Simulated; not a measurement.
## Structure optimisation: strontium, fcc

Method: DFT, revPBE, plane waves (420 eV) with PAW, scalar-relativistic. The PAW files were generated under PBE, with cores re-solved for the functional.

k-point mesh 9×9×9, Fermi-Dirac smearing 0.1 eV, no spin polarisation. Cell and atoms relax.

Starting structure:

```yaml
crystal:
  lattice:
    - [0.0, 3.04235, 3.04235]
    - [3.04235, 0.0, 3.04235]
    - [3.04235, 3.04235, 0.0]
  atoms:
    - { symbol: Sr, position: [0.0, 0.0, 0.0] }
hamiltonian:
  xc: revpbe
  pseudopotentials:
    kind: paw
    paw:
      Sr: "pseudopotentials/Sr.paw"
basis:
  ecutwfc: 420
  fft_grid_basis: typed
kpoints:
  mp_grid: { grid: [9, 9, 9], shift: [0, 0, 0] }
magnetization:
  spin_polarized: false
scf:
  occupations: { method: fermi_dirac, width: 0.1 }
relax:
  max_steps: 60
  f_tol: 0.01
  cell: {}
```

Question: The pressure at the start is 0.3 GPa. By how much does the volume change?

Answer: From 56.32 to 57.64 Å³ per atom, 2.4 %. The final cell has a = 6.132 Å.

Question: How much energy does the relaxation gain?

Answer: 1.1 meV per atom.

Timing: the revPBE relaxation behind this needed 7.5 s of wall time on 2 threads (processor not recorded). The program was a development build.
